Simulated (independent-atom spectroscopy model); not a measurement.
Ion backscattering of CaAs₃

Material: CaAs₃, density 4.809 g/cm³ (from a cell in the Crystallography Open Database). Simulated ion backscattering from a thin film (Rutherford cross sections with L'Ecuyer screening, mean atomic weights, no energy loss or resonances); ideal resolution, and atoms about as light as the ion give no peak.

Conditions: 0.2 MeV ¹H ions, scattering angle 160°.

```tsv
energy (keV)	assignment	relative intensity	kinematic factor	cross section (b/sr)
181.4	Ca	12.4	0.9071	13.6
189.8	As	100.0	0.9492	36.5
```
